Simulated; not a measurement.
# GaP (F-43m) under several functionals

**Measured values to compare with.**

“Selective Growth of GaP Crystals on CMOS-Compatible Si Nanotip Wafers by Gas Source Molecular Beam Epitaxy”, 2024, pmc:10995952 quotes, for a bulk crystal of GaP: lattice constant a 5.4505 Å.

Plane-wave DFT with scalar-relativistic PAW potentials. The same structure was relaxed (cell and atoms, symmetry kept) in separate runs at each level. No spin polarisation.

How do the levels LDA, PBE, PBE+D3(BJ), PBEsol, r2SCAN compare?

| level | cutoff (eV) | k mesh | V (Å³/atom) | a (Å) | gap (eV) | B0 (GPa) |
| --- | --- | --- | --- | --- | --- | --- |
| LDA | 420 | 8×8×8 | 19.590 | 5.391 | 1.43 | – |
| PBEsol | 420 | 8×8×8 | 20.106 | 5.438 | 1.50 | – |
| PBE+D3(BJ) | 420 | 8×8×8 | 20.178 | 5.445 | 1.64 | – |
| r2SCAN | 500 | 8×8×8 | 20.240 | 5.451 | 1.84 | 88 |
| PBE | 420 | 8×8×8 | 20.854 | 5.505 | 1.58 | 77 |

The usual order of volumes, LDA < PBEsol < PBE, holds here (19.590, 20.106, 20.854 Å³/atom). As a rule LDA overbinds; PBEsol, built on the gradient expansion of slowly varying densities, lies between LDA and PBE; PBE's stronger gradient term for exchange weakens bonds. Adding D3 to PBE changes the volume by -3.2 %; the term is attractive, so it pulls cells in. r2SCAN lies 2.9 % under PBE in volume. B0 goes from 87.8 to 76.8 GPa as the volume grows by 3.0 %; on one curve with B' = 4.5 the volume alone, B ∝ V^(−B'), would give 76.8 GPa, and the rest of the difference is the functional's own stiffness. Each gap belongs to its own cell, so it mixes the functional's effect with that of the volume; gaps are the least found on the k mesh or on a band path.

For PBE: Against the measured lattice constant a of GaP, 5.4505 Å (quoted in “Selective Growth of GaP Crystals on CMOS-Compatible Si Nanotip Wafers by Gas Source Molecular Beam Epitaxy”, 2024, pmc:10995952), the calculated 5.505 Å is off by +1.0 %. The calculations are for 0 K without zero-point motion.

Wall times with 2 atoms in the input, where recorded: PBE single point (7 runs), 1.4 to 2 s each; r2SCAN single point (7 runs), 3.1 to 5.4 s each; PBE cell relaxation, 6.5 s; PBE+D3(BJ) cell relaxation, 8.4 s; r2SCAN cell relaxation, 9.9 s; LDA cell relaxation, 10 s; PBEsol cell relaxation, 11 s. They ran on one thread of various Arm Neoverse and Intel Xeon processors. Launch command of the longest: `dft run input.yaml --threads 1 --pin off --max-ram 4096MiB --backend cpu --events-out ev --progress --plain --runs-dir out`. This isn't a like-for-like benchmark. The hosts were shared, so the times are rough. The program was a development build.
